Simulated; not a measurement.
Level of theory: DFT PBE, scalar-relativistic, plane waves, PAW. Settings: cutoff 420 eV, Γ-centred meshes no coarser than 0.19 Å⁻¹ for metals and 0.3 Å⁻¹ for insulators (2π included), Gaussian smearing.

These are static lattice energies at zero pressure. Only the structures computed here compete, so a lower one can exist. The k mesh leaves about 4 meV/atom of noise in metals. Magnetic atoms first started from parallel or listed moments, and other orders weren't tried. The functional can misorder magnetic and non-magnetic phases.

3 distinct structures were compared, and only named types are asked about.

(1) Which is lower for Mn3C, the BiF3 (D0_3) or the Cu3Au (L1_2) structure, and by how much?

Results:

(1) The BiF3 (D0_3) structure, by 35 meV/atom. It takes 9.5 Å³/atom against 9.7.

Timing: 5 of the runs behind this (PBE cell relaxation) needed 45 s to 7.3 min of wall time each (median 1.9 min), on 1 to 4 threads of various Arm Neoverse and Intel Xeon processors (where recorded). Some shared hosts; development build.
